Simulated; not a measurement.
# CaO: pressure and energy above lowest point against volume scale

All results are calculated. Free energy against uniform scaling of the volume at fixed shape and fractions; periodic cell, basis, potentials, k mesh and filling as listed.

The cell before it is scaled or strained (space group I4/mmm, No. 139):
```
cell vectors (Å)
  -1.6732     1.6732     8.5418
   1.6732    -1.6732     8.5418
   1.6732     1.6732    -8.5418
atoms (fractions of the cell vectors)
Ca  0.32040  0.32040  0.00000
Ca  0.67960  0.67960  0.00000
O   0.18181  0.18181  0.00000
O   0.81819  0.81819  0.00000
```

Settings of every row: functional r2SCAN; dispersion D3(BJ)+ATM; potentials PAW; wave cutoff 326.54 eV; density cutoff 2612.3 eV; k mesh 7x7x7; k shift 0x0x0; occupations fixed; smearing width 0 eV; spin none.

Limits: cutoff under the advised one; the cell comes from a prototype or a list of computed structures and needn't be the stable phase.

```csv
row,volume scale,V (Å³/atom),pressure (GPa),energy above lowest point (meV/atom)
1,0.9406,22.493,1.29,0.6
2,0.9703,23.203,-0.88,0
3,1,23.914,-2.71,7.5
4,1.0297,24.624,?,?
5,1.0594,25.334,-5.6,45.4
```

Question: what pressure and energy above lowest point should row 4 give?

Worked fit of pressure. Take u = (V_r/V)^(2/3) − 1 with V_r = 23.559 Å³ an atom, which is twice the finite (Eulerian) strain; such expansions in the strain, on which the Birch-Murnaghan equation of state is built, carry the rest volume and the bulk modulus. The shown rows have u = 0.03135, 0.0102, -0.00992, -0.04727. Least squares give pressure = −1.833 + 91.6 × u + 252.3 × u² GPa; a straight line predicts inner rows, each left out in turn, worse (root mean square 0.24 against 0.016 GPa). The rows lie off it by 0.00, -0.01, 0.01, 0.00. The pressure vanishes at u = 0.0190, or V = 22.9 Å³ an atom, and there the bulk modulus at fixed shape and fractions is B = −V dP/dV = (2/3)(1 + u) dP/du = 68.7 GPa. Letting shape and atoms relax would as a rule lower it, by much in layered, chain or molecular crystals. The withheld row has u = -0.02905, so the fit gives −1.833 + 91.6 × (-0.02905) + 252.3 × (-0.02905)² = -4.28 GPa.

The calculation gave -4.29 GPa. The fit lies 0.01 GPa (0.15 % of the column's range) above it, one unit of the last digit.

Worked fit of energy above lowest point. Take u = (V_r/V)^(2/3) − 1 with V_r = 23.559 Å³ an atom, which is twice the finite (Eulerian) strain; such expansions in the strain, on which the Birch-Murnaghan equation of state is built, carry the rest volume and the bulk modulus. The shown rows have u = 0.03135, 0.0102, -0.00992, -0.04727. Least squares give energy above lowest point = 2.7 − 398.4 × u + 10665 × u² meV/atom; a straight line predicts inner rows, each left out in turn, worse (root mean square 10 against 0.52 meV/atom). The rows lie off it by -0.1, 0.3, -0.2, 0.0. Its lowest point lies at u = 0.0187, or V = 22.91 Å³ an atom, and the curvature there gives the bulk modulus at fixed shape and fractions, B = (4/9)(1 + u)² E″(u)/V = 68.8 GPa. Letting shape and atoms relax would as a rule lower it, by much in layered, chain or molecular crystals. The withheld row has u = -0.02905, so the fit gives 2.7 − 398.4 × (-0.02905) + 10665 × (-0.02905)² = 23.3 meV/atom.

The calculation gave 23.6 meV/atom. The fit lies 0.3 meV/atom (1.3 % of the value, 0.66 % of the column's range) below it; its largest miss of a shown row is 0.3 meV/atom.

Timing: 5 timed runs behind this (inputs of 4 atoms) needed 8.8 to 9.2 s of wall time each (median 9.2 s), on one thread of Arm Neoverse V1. The hosts were shared, so the times are rough. The program was a development build.
